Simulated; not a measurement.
# Elastic constants of AgF: input and output

Theory: DFT PBE+D3(BJ), scalar-relativistic, plane waves, PAW.

It can be run as:
```bash
dft run input.yaml --threads 1 --pin off --backend cpu --events-out ev --progress --plain --runs-dir out  # memory cap (--max-ram) not shown
```

Input (bare energies are in eV):
```yaml
crystal:
  lattice:
    - [0.0, 2.4782331169, 2.4782331169]
    - [2.4782331169, 0.0, 2.4782331169]
    - [2.4782331169, 2.4782331169, 0.0]
  atoms:
    - { symbol: Ag, position: [0.0, 0.0, 0.0] }
    - { symbol: F, position: [0.5, 0.5, 0.5] }
basis:
  ecutwfc: 420
kpoints:
  mp_grid: { grid: [14, 14, 14] }
hamiltonian:
  xc: pbe
  dispersion: d3bj
scf:
  occupations: { method: fermi_dirac, width: 0.15 }
output:
  forces: true
  stress: true
  eigenvalues: true
elastic:
  mode: clamped_ion
  amplitude: 0.005
```

From the output:
```
--- Elastic constants: 2 strain directions × 4 members + reference (group order 48) ---
  dense FFT box of the reference and of every strained cell: 24×24×24
  strains applied: 11, 23; error gains: componentwise 1.00 (the most a stress slope's error grows in a printed constant), spectral 1.73 (1 for all six strains in a standard setting)
  pairwise dispersion correction: d3bj (s6 = 1.0, s8 = 0.7875, a1 = 0.4289, a2_bohr = 4.4407), with the weights of each atom's references fixed at the reference crystal's, and the forces and stress that the weights' published response gives ...
  C = ∂σ_k/∂η_j (tension-positive GPa; Voigt order 11 22 33 23 13 12):
        85.519     56.883     56.883      0.000     -0.000     -0.000
        56.883     85.519     56.883     -0.000     -0.000      0.000
        56.883     56.883     85.519     -0.000      0.000     -0.000
         0.000     -0.000     -0.000     -3.166      0.000      0.000
         0.000      0.000     -0.000     -0.000     -3.166     -0.000
         0.000      0.000      0.000      0.000     -0.000     -3.166
  reference stress σ⁰ (GPa):      0.003      0.003      0.003     -0.000     -0.000     -0.000
  C* (energy form; C + prestress term) asymmetry max|C*_kj − C*_jk| = 1.421e-14 GPa — a small one proves nothing (zero by symmetry where the batch's group is 432, −43m or m−3m); a large one is finite-difference/SCF noise where every solve ...
  moduli (Voigt/Reuss/Hill, GPa): K = 66.43/66.43/66.43   G = 3.83/-6.19/-1.18   E = -3.56   ν = 0.509
  mechanically stable: NO (min eigenvalue of sym C = -3.17 GPa)
  strain η (Voigt 11):  stress-route row diagonal C_11 = 85.52 GPa, energy-path curvature d²(F+E_count+ΔE)/dδ²/Ω₀ = 85.85 GPa
    cells at ±δ against ±2δ: C11 85.58 and 85.76 GPa, apart by 0.21 % of the column's largest entry
         δ    σ_11 (GPa) F (eV) n_scf n_hpsi n_pw
    -1.000e-2      -0.9078       -8398.4871545      10   90352    608
    -5.000e-3      -0.4380       -8398.4877693       4   61668    608
     5.000e-3       0.4177       -8398.4877793       6   80531    610
     1.000e-2       0.8074       -8398.4871929       8   79552    616
  strain η (Voigt 23):  stress-route row diagonal C_44 = -3.17 GPa, energy-path curvature d²(F+E_count+ΔE)/dδ²/Ω₀ = -2.87 GPa
    cells at ±δ against ±2δ: C44 -3.17 and -3.16 GPa, apart by 0.02 % of the column's largest entry
         δ    σ_23 (GPa) F (eV) n_scf n_hpsi n_pw
    -1.000e-2       0.0316       -8398.4880082      10  161479    609
    -5.000e-3       0.0158       -8398.4879791       5  117050    609
     5.000e-3      -0.0158       -8398.4879791       5  116326    609
     1.000e-2      -0.0316       -8398.4880082       7  129680    609
```

In a metal, frequencies and elastic constants depend on the k mesh and the smearing, soft modes and shear constants most. A semilocal functional can close a gap that the real compound has.

As the tensor has a negative eigenvalue, the Reuss and Hill moduli of a polycrystal, and E and ν formed from them, have no physical meaning here.

The least eigenvalue is -3.2 GPa; in a metal on this mesh the verdict on stability isn't firm within about 20 GPa or a tenth of the bulk modulus.

Every atom sits on an inversion centre, so no strain shifts the atoms against each other, and clamped-ion and relaxed constants are the same.

Timing: the PBE+D3(BJ) elastic-constant run behind this (2 atoms in its input) took 79 s of wall time on one thread (processor not recorded). The program was a development build.
